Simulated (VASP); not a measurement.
## BaO under changes of volume

One of the cells (21.213 Å³/atom); the others are scaled copies at fixed shape and fractional positions:

```
CELL_PARAMETERS angstrom
0.00000 2.76821 2.76821
2.76821 0.00000 2.76821
2.76821 2.76821 0.00000
ATOMIC_POSITIONS crystal
Ba 0.00000 0.00000 0.00000
O 0.50000 0.50000 0.50000
```

| Quantity | Value |
| --- | --- |
| Program | VASP 6.6.1 |
| Functional | PBE |
| Potentials or basis | VASP PAW PBE potentials, release 64 (Ba_sv, O) |
| Cutoff | 520 eV |
| k mesh | 8 × 8 × 8 |
| Occupations | fermi-dirac, width 0.05 eV |
| Spin | no spin polarisation |

| volume (Å³/atom) | energy over the lowest point (meV/atom) | pressure (GPa) | gap on the mesh (eV) |
| --- | --- | --- | --- |
| 19.549 | 81.85 | 11.3 | 1.65 |
| 19.965 | 55.50 | 8.9 | 1.74 |
| 20.381 | 34.94 | 6.8 | 1.82 |
| 21.213 | ? | ? | ? |
| 21.629 | 2.61 | 1.6 | 2.03 |
| 22.045 | 0.00 | 0.2 | 2.09 |

Q: What does the run at 21.213 Å³/atom give?

A: Energy over the lowest point 9.01 meV/atom; pressure 3.2 GPa; gap on the mesh 1.97 eV.

Worked out: A Birch-Murnaghan fit of order 3 (a polynomial in V^(-2/3)) to the other rows has its minimum at 22.15 Å³/atom, just outside them, with B0 = V·E''(V) = 68 GPa and B' = 4.6. It gives 9.01 meV/atom at 21.213 Å³/atom, against the run's 9.01, and -dE/dV = 3.2 GPa, against 3.2. A straight line through the other rows of the gap, of slope 3.63 eV per unit of ln V (its deformation potential), gives 1.96 eV, against the run's 1.97.

Energies are extrapolated to zero smearing.

Caveats: spin-orbit coupling is left out, which moves the levels of the heavy elements.

A mesh can miss the band edges.

Run times: 6 timed runs behind this (PBE equation of state; inputs of 2 atoms) needed 19 to 28 s of wall time each (median 23 s), on one MPI rank of Intel Xeon Platinum 8559C (Emerald Rapids). Launch command: `mpirun -np 1 vasp_std > vasp.out`. The hosts were shared, so the times are rough.
